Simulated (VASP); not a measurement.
## TiH in VASP: the effect of exact exchange

TiH:

```
Ti H
1.0
     2.94749    0.00000    0.00000
     0.00000    2.94749    0.00000
     0.00000    0.00000    4.56814
Ti H
2 2
Direct
  0.00000 0.50000 0.00000
  0.50000 0.00000 0.50000
  0.00000 0.00000 0.75000
  0.00000 0.00000 0.25000
```

The cell comes from a database or a generator and needn't be the stable form of this composition.

Alike in all runs:

| Property | Result |
| --- | --- |
| Program | VASP 6.6.1 |
| Task | single point |
| Functional | HSE(alpha, omega) |
| Potentials or basis | VASP PAW PBE potentials, release 64 (Ti_sv, H) |
| Cutoff | 520 eV |
| k mesh | 5 × 5 × 3 |
| Occupations | fermi-dirac, width 0.05 eV |
| Spin | no spin polarisation |

```csv
exact exchange,pressure (GPa)
0.05,0.1
0.1,-0.7
0.15,-1.4
0.2,-2.1
0.25,-2.8
0.3,-3.4
0.4,-4.7
0.5,?
```

Problem. What does the run with exact exchange 0.5 give?

Solution. Pressure -5.8 GPa.

Worked out: A straight line through the other rows of the pressure, of slope -13.6 GPa per unit of exact exchange, extrapolates to -6.1 GPa, against the run's -5.8.

Caveats: all runs use coarse meshes; the PAW data sets were made with another functional, which shifts forces and pressure a little.

Run times: 8 timed runs behind this (HSE(alpha single point; inputs of 4 atoms) took 6.2 to 6.8 min of wall time each (median 6.4 min), on one MPI rank of Intel Xeon Platinum 8488C (Sapphire Rapids). Launch command: `mpirun -np 1 vasp_std > vasp.out`. The hosts were shared with other jobs.
